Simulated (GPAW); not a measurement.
The system is PtS.

```
CELL_PARAMETERS angstrom
3.49446 0.00000 0.00000
0.00000 3.49446 0.00000
0.00000 0.00000 6.11629
ATOMIC_POSITIONS crystal
Pt 0.00000 0.50000 0.00000
Pt 0.50000 0.00000 0.50000
S 0.00000 0.00000 0.25000
S 0.00000 0.00000 0.75000
```

The cell comes from a database or a generator and needn't be the stable form of this composition.

| Item | Value |
| --- | --- |
| Program | GPAW 26.7.0 |
| Task | relaxation of cell and atoms |
| Functional | PBEsol |
| Potentials or basis | PAW data sets generated in the run's folder for this functional |
| Cutoff | 600 eV |
| Basis | pw |
| k mesh | 5 × 5 × 3 |
| Occupations | fermi-dirac, width 0.05 eV |
| Spin | no spin polarisation |

At the start: pressure -3.0 GPa; volume 18.67 Å³/atom.

Q: Where does the relaxation end?

A: Over 7 steps the energy falls by 3.4 meV/atom and the volume is 18.31 Å³/atom (-1.9 %); space group P4_2/mmc (No. 131, to 0.05 Å).

The path:
```csv
step,energy change (eV),largest force (eV/Å),pressure (GPa),volume (Å³)
1,0.0000,0.0000,-3.02,74.69
2,-0.0048,0.0000,-2.46,74.41
3,-0.0136,0.0000,0.05,73.22
4,-0.0136,0.0000,-0.03,73.25
5,-0.0136,0.0000,-0.09,73.27
6,-0.0137,0.0000,-0.14,73.27
7,-0.0137,0.0001,-0.12,73.24
```

Final structure:
```
Pt S
1.0
     3.47080    0.00000    0.00000
     0.00000    3.47080    0.00000
     0.00000    0.00000    6.07959
Pt S
2 2
Direct
  0.00000 0.50000 0.00000
  0.50000 0.00000 0.50000
  0.00000 0.00000 0.25000
  0.00000 0.00000 0.75000
```

Caveat: the real-space grid changes only in steps as the cell moves.

Run time: the PBEsol cell relaxation behind this (4 atoms in its input) needed 5 min on one thread of AMD EPYC 7571. The host was shared with other jobs.
